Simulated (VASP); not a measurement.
# TaS2 in VASP: further runs, part 2 of 2

VASP 6.6.1.

## 5. Single point, PBE

INCAR reads:

```
SYSTEM = TaS2
PREC = Accurate
ENCUT = 220
EDIFF = 1E-7
ISMEAR = 0
SIGMA = 0.05
LREAL = .FALSE.
LASPH = .TRUE.
NELM = 60
ALGO = Fast
ISIF = 2
LWAVE = .FALSE.
LCHARG = .FALSE.
LDIPOL = .TRUE.
IDIPOL = 3
DIPOL = 0.5 0.5 0.500
GGA = PE
NBANDS = 18
LVHAR = .TRUE.
LVACPOTAV = .TRUE.
```

KPOINTS reads:

```
regular mesh
0
G
  18 18 1
  0 0 0
```

POSCAR reads:

```
TaS2                                    
1.0
    3.3398581772     -0.0000000000      0.0000000000
   -1.6699290886      2.8924020285     -0.0000000000
    0.0000000000      0.0000000000     20.7904773326
  Ta              S             
     1     2
Direct
     0.0000000000000000    0.0000000000000000    0.5000000000000000
     0.3333333329999988    0.6666666670000012    0.4247804184655132
     0.3333333329999988    0.6666666670000012    0.5752195815344868
```

Potentials or basis: VASP PAW PBE potentials, release 64 (Ta_pv, S).

On the command line:

```sh
cat potpaw_PBE.64/Ta_pv/POTCAR potpaw_PBE.64/S/POTCAR > POTCAR
mpirun -np 1 vasp_std > vasp.out
```

OUTCAR:

```text
SYSTEM = TaS2
   PREC = Accurate
   ENCUT = 220
   EDIFF = 1E-7
   ISMEAR = 0
   LREAL = .FALSE.
   LASPH = .TRUE.
   NELM = 60
   ISIF = 2
   GGA = PE

 ion  position               nearest neighbor table
   1  0.000  0.000  0.500-   2 2.48   3 2.48   2 2.48   3 2.48   2 2.48   3 2.48
   2  0.333  0.667  0.425-   1 2.48   1 2.48   1 2.48
   3  0.333  0.667  0.575-   1 2.48   1 2.48   1 2.48

  LATTYP: Found a hexagonal cell.
 ALAT       =     3.3398581772
 C/A-ratio  =     6.2249581358

  Lattice vectors:

 A1 = (   3.3398581772,   0.0000000000,   0.0000000000)
 A2 = (  -1.6699290886,   2.8924020285,   0.0000000000)
 A3 = (   0.0000000000,   0.0000000000,  20.7904773326)

Analysis of symmetry for initial positions (statically):
=====================================================================
 Subroutine PRICEL returns:
 Original cell was already a primitive cell.

 Routine SETGRP: Setting up the symmetry group for a
 hexagonal supercell.

 Subroutine GETGRP returns: Found 12 space group operations
 (whereof 12 operations were pure point group operations)
 out of a pool of 24 trial point group operations.

The static configuration has the point symmetry D_3h.

Analysis of symmetry for dynamics (positions and initial velocities):
=====================================================================
 Subroutine PRICEL returns:
 Original cell was already a primitive cell.

 Routine SETGRP: Setting up the symmetry group for a
 hexagonal supercell.

 Subroutine GETGRP returns: Found 12 space group operations
 (whereof 12 operations were pure point group operations)
 out of a pool of 24 trial point group operations.

The dynamic configuration has the point symmetry D_3h.

 Subroutine INISYM returns: Found 12 space group operations
 (whereof 12 operations are pure point group operations),
 and found     1 'primitive' translations

----------------------------------------------------------------------------------------

                                     Primitive cell

  volume of cell :     200.8404

  direct lattice vectors                    reciprocal lattice vectors
     3.339858177  0.000000000  0.000000000     0.299413911  0.172866702  0.000000000
    -1.669929089  2.892402028  0.000000000     0.000000000  0.345733404  0.000000000
     0.000000000  0.000000000 20.790477333     0.000000000  0.000000000  0.048098944

  length of vectors
     3.339858177  3.339858179 20.790477333     0.345733405  0.345733404  0.048098944

  position of ions in fractional coordinates (direct lattice)
     0.000000000  0.000000000  0.500000000
     0.333333333  0.666666667  0.424780418
     0.333333333  0.666666667  0.575219582

  ion indices of the primitive-cell ions
   primitive index   ion index
                 1           1
                 2           2
                 3           3

----------------------------------------------------------------------------------------

 KPOINTS: regular mesh

Automatic generation of k-mesh.
 Grid dimensions read from file:
 generate k-points for:   18   18    1

 Generating k-lattice:

  Cartesian coordinates                     Fractional coordinates (reciprocal lattice)
     0.016634106  0.009603706  0.000000000     0.055555556  0.000000000  0.000000000
     0.000000000  0.019207411  0.000000000     0.000000000  0.055555556  0.000000000
     0.000000000  0.000000000  0.048098944     0.000000000  0.000000000  1.000000000

  Length of vectors
     0.019207411  0.019207411  0.048098944

  Shift w.r.t. Gamma in fractional coordinates (k-lattice)
     0.000000000  0.000000000  0.000000000

 Subroutine IBZKPT returns following result:
 ===========================================

 Found     37 irreducible k-points:

 Following reciprocal coordinates:
            Coordinates               Weight
  0.000000  0.000000  0.000000      1.000000
  0.055556  0.000000  0.000000      6.000000
  0.111111  0.000000  0.000000      6.000000
  0.166667  0.000000  0.000000      6.000000
  0.222222 -0.000000  0.000000      6.000000
  0.277778 -0.000000  0.000000      6.000000
[... 16 lines left out ...]
  0.333333  0.111111  0.000000     12.000000
  0.388889  0.111111  0.000000     12.000000
 [... further k-points ...]
   k-points           NKPTS =     37   k-points in BZ     NKDIM =     37   number of bands    NBANDS=     18
   number of dos      NEDOS =    301   number of ions     NIONS =      3
   total plane-waves  NPLWV =  27648
   dimension x,y,z NGX =    16 NGY =   16 NGZ =  108
   dimension x,y,z NGXF=    32 NGYF=   32 NGZF=  216
   ions per type =               1   2
   NGX,Y,Z   is equivalent  to a cutoff of   7.96,  7.96,  8.64 a.u.
   NGXF,Y,Z  is equivalent  to a cutoff of  15.93, 15.93, 17.27 a.u.
 SYSTEM =  TaS2
   PREC   = accura    normal or accurate (medium, high low for compatibility)
   ISTART =      0    job   : 0-new  1-cont  2-samecut
   ICHARG =      2    charge: 1-file 2-atom 10-const
   ISPIN  =      1    spin polarized calculation?
   LNONCOLLINEAR =      F non collinear calculations
   LSORBIT =      F    spin-orbit coupling
   LASPH  =      T    aspherical Exc in radial PAW
   ENCUT  =  220.0 eV  16.17 Ry    4.02 a.u.   4.04  4.04 25.14*2*pi/ulx,y,z
   NELM   =     60;   NELMIN=  2; NELMDL= -5     # of ELM steps
   EDIFF  = 0.1E-06   stopping-criterion for ELM
   LREAL  =      F    real-space projection
   EDIFFG = 0.1E-05   stopping-criterion for IOM
   NSW    =      0    number of steps for IOM
   IBRION =     -1    ionic relax: 0-MD 1-quasi-New 2-CG
   NFREE  =      0    steps in history (QN), initial steepest desc. (CG)
   ISIF   =      2    stress and relaxation
   ISYM   =      2    0-nonsym 1-usesym 2-fastsym
   POTIM  = 0.5000    time-step for ionic-motion
   TEBEG  =    0.0;   TEEND  =   0.0 temperature during run
   PSTRESS=    0.0 pullay stress
   NELECT =      23.0000    total number of electrons
   NUPDOWN=      -1.0000    fix difference up-down
   EMIN   =  10.00;   EMAX   =-10.00  energy-range for DOS
   EFERMI =   0.00;   METHOD = LEGACY
   ISMEAR =     0;   SIGMA  =   0.05  broadening in eV -4-tet -1-fermi 0-gaus
   EFERMI_NEDOS =   21; number of points for ismear=-14 and -15
   IALGO  =     68    algorithm
   IMIX   =      4    mixing-type and parameters
     AMIX     =   0.40;   BMIX     =  1.00
     AMIX_MAG =   1.60;   BMIX_MAG =  1.00
  volume/ion in A,a.u.               =      66.95       451.78
  Fermi-wavevector in a.u.,A,eV,Ry     =   0.795000  1.502332  8.599220  0.632025
  Thomas-Fermi vector in A             =   1.901242
   LORBIT       =      0    0 simple, 1 ext, 2 COOP (PROOUT), +10 PAW based schemes
   GGA     = PE    functional components
   LHFCALC =     F    Hartree Fock is set to
   AEXX    =    0.0000 exact exchange contribution
   IVDW    =     0    specifies the selected vdW correction
   LEPSILON=     F    determine dielectric tensor
   LRPA    =     F    only Hartree local field effects (RPA)
 non-spin polarized calculation
 RMM-DIIS sequential band-by-band and
 Gauss-broadening in eV      SIGMA  =   0.05
  energy-cutoff  :      220.00
  volume of cell :      200.84
 maximum number of plane-waves:      1507
   NGX =  9   NGY =  9   NGZ = 51

 number of electron      22.9999987 magnetization

 dipolmoment           0.000000      0.000000      0.000000 electrons x Angstroem

 Free energy of the ion-electron system (eV)
  ---------------------------------------------------
  ext. energy  EPLUGINS =         0.00000000
  ---------------------------------------------------
  free energy    TOTEN  =       -23.14109310 eV

  energy without entropy =      -23.13850111  energy(sigma->0) =      -23.13979711

 E-fermi :  -2.8405     XC(G=0):  -3.5744

 val. band max:       -2.8814410659   @ k =   0.1667   0.1667   0.0000
 cond. band min:      -2.8298371988   @ k =   0.4444   0.1111   0.0000
 fundamental gap:      0.0516038671
 Fermi energy:        -2.8404758384

 k-point     1 :       0.0000    0.0000    0.0000
  band No.  band energies     occupation
      1     -37.4042      2.00000
      2     -37.2942      2.00000
      3     -37.2941      2.00000
      4     -16.8527      2.00000
      5     -15.3083      2.00000
      6      -8.3925      2.00000
[... 481 lines left out ...]
      5     -14.8056      2.00000
      6      -8.3078      2.00000
[... 10 lines left out ...]
     17       3.1488      0.00000
     18       5.3045      0.00000

 [... further k-points ...]

------------------------ aborting loop because EDIFF is reached ----------------------------------------

  FORCE on cell =-STRESS in cart. coord.  units (eV):
  Direction    XX          YY          ZZ          XY          YZ          ZX
  --------------------------------------------------------------------------------------
  -------------------------------------------------------------------------------------
  Total       -1.2216422     -1.2216422     -1.2968077      0.0000000      0.0000000     -0.0000000
  in kB       -9.7454854     -9.7454854    -10.3451080      0.0000000      0.0000000     -0.0000000
  external PRESSURE =      -9.9453596 kB  Pullay stress =       0.0000000 kB

 VOLUME and BASIS-vectors are now :
 -----------------------------------------------------------------------------
  energy-cutoff  :      220.00
  volume of cell :      200.84
      direct lattice vectors                 reciprocal lattice vectors
     3.339858177  0.000000000  0.000000000     0.299413911  0.172866702  0.000000000
    -1.669929089  2.892402028  0.000000000     0.000000000  0.345733404  0.000000000
     0.000000000  0.000000000 20.790477333     0.000000000  0.000000000  0.048098944

 POSITION                                       TOTAL-FORCE (eV/Angst)
 -----------------------------------------------------------------------------------
      0.00000      0.00000     10.39524         0.000000     -0.000000      0.000000
     -0.00000      1.92827      8.83139        -0.000000      0.000000     -0.033952
     -0.00000      1.92827     11.95909         0.000000      0.000000      0.033952
 -----------------------------------------------------------------------------------
    total drift:                               -0.000000      0.000000      0.000000

  FREE ENERGIE OF THE ION-ELECTRON SYSTEM (eV)
  ---------------------------------------------------
  free  energy   TOTEN  =       -23.1410931036 eV

  energy  without entropy=      -23.1385011126  energy(sigma->0) =      -23.13979711

 vacuum level on the upper side and lower side of the slab         3.072         3.072
```

Run time: 34 s. Hardware: 1 thread of Intel Xeon Platinum 8559C (Emerald Rapids), shared host; peak memory 0.17 GiB.

The run converged, but a check on its numbers failed (symmetry, net force, bounds or a known fault of this set-up), so they aren't taken as properties of the slab.

Caveat: the cutoff lies under the usual one of these potentials, so the numbers hold a large basis-set error.

## 6. Single point, PBE

Edit INCAR of step 5 so:

```diff
@@ -2,3 +2,3 @@
 PREC = Accurate
-ENCUT = 220
+ENCUT = 700
 EDIFF = 1E-7
```

KPOINTS is that of step 5.

POSCAR is that of step 5.

Potentials or basis: VASP PAW PBE potentials, release 64 (Ta_pv, S).

On the command line:

```sh
cat potpaw_PBE.64/Ta_pv/POTCAR potpaw_PBE.64/S/POTCAR > POTCAR
mpirun -np 1 vasp_std > vasp.out
```

Run time: 4 min. Hardware: 1 thread of Intel Xeon Platinum 8559C (Emerald Rapids), shared host; peak memory 0.52 GiB.

Results (log left out):

* Free energy: -23.2194 eV
* Largest force: 0.014 eV/Å
* Band gap on the k mesh: none (metal or under the smearing width)
* Work function of the upper face: 5.92 eV
* Work function of the lower face: 5.92 eV

Forces in eV/Å, atoms in the order of the input:
```
Ta   0.000  0.000  0.000
S    0.000  0.000  0.014
S    0.000  0.000 -0.014
```

Levels at points of the mesh, in eV from the Fermi level:
| k point | band 8 | band 9 | band 10 | band 11 | band 12 | band 13 | band 14 | band 15 |
| --- | --- | --- | --- | --- | --- | --- | --- | --- |
| (0.00, 0.00, 0.00) | -2.42 | -1.52 | -1.30 | -1.30 | 1.03 | 3.24 | 3.24 | 3.34 |
| (0.50, 0.00, 0.00) | -3.79 | -2.89 | -1.54 | -1.26 | -0.26 | 3.59 | 3.95 | 4.45 |

## 7. Overview

| task | cell | k mesh | cutoff (eV) | mesh quality | gap on the mesh (eV) | largest force (eV/Å) | work function (eV) |
| --- | --- | --- | --- | --- | --- | --- | --- |
| relaxation of shape and atoms at fixed volume | atoms relaxed at fixed volume | 12 × 12 × 1 | 520 | not flagged | none | - | - |
| single point | as given | 18 × 18 × 1 | 520 | not flagged | none | 0.01 | 5.91 |
| single point | as given | 6 × 6 × 1 | 520 | coarse | none | 0.07 | 5.89 |
| single point | as given | 18 × 18 × 1 | 700 | not flagged | none | 0.01 | 5.92 |

Alike in all rows: level PBE; potentials or basis VASP PAW PBE potentials, release 64 (Ta_pv, S); no spin polarisation; smearing gaussian 0.05 eV.

Caveats: some runs use coarse meshes.

Total energies depend on the potentials used, so only differences within one code and one set of settings carry meaning.
